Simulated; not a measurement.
**Hf2N: hydrostatic pressure series**

Method: DFT PBE, scalar-relativistic, plane waves, PAW. Run with 420 eV cutoff, 8×8×12 k-mesh, Gaussian smearing of 0.10 eV, no spin polarisation.

The relaxed crystal:

```xyz
6
Lattice="5.3517 0.0000 0.0000 0.0000 5.3517 0.0000 0.0000 0.0000 3.2619" Properties=species:S:1:pos:R:3 pbc="T T T"
Hf    1.5804    1.5804    0.0000
Hf    3.7714    3.7714    0.0000
Hf    4.2562    1.0955    1.6310
Hf    1.0955    4.2562    1.6310
N     0.0000    0.0000    0.0000
N     2.6759    2.6759    1.6310
```

Cell and atoms are relaxed at each pressure within the symmetry of the start, at zero temperature, so transitions that lower the symmetry aren't seen. The k-mesh given is that at zero pressure and may differ at others. a, b and c are the lengths of the cell vectors above.

Spin–orbit coupling is left out, which can shift energies with elements as heavy as these.

```csv
P (GPa),V (Å³/atom),V/V0,a (Å),b (Å),c (Å)
-2,15.74,1.011,5.373,5.373,3.272
0,15.57,1.000,5.352,5.352,3.262
2,15.41,0.990,5.333,5.333,3.252
5,15.19,0.976,5.306,5.306,3.238
10,14.86,0.954,5.266,5.266,3.215
20,14.27,0.916,5.194,5.194,3.174
40,13.36,0.858,5.080,5.080,3.107
```

What bulk modulus and pressure derivative fit these points?

A third-order Birch–Murnaghan fit gives B0 = 191 GPa and B0' = 4.1.

Which cell vector or vectors give way most up to 40 GPa?

a and b: the changes are a -5.1 %, b -5.1 %, c -4.7 %.

Run times: 7 of the runs behind this (inputs of 6 atoms) took 2.6 to 5.3 min of wall time each (median 3.8 min), on one thread of Arm Neoverse V1 or Intel Xeon at 2.7 GHz. Of these: PBE cell relaxation, 5.3 min. Launch command: `dft run input.yaml --threads 1 --pin off --max-ram 2560MiB --backend cpu --events-out ev --progress --plain --runs-dir out`. The hosts were shared, and the program was a development build.
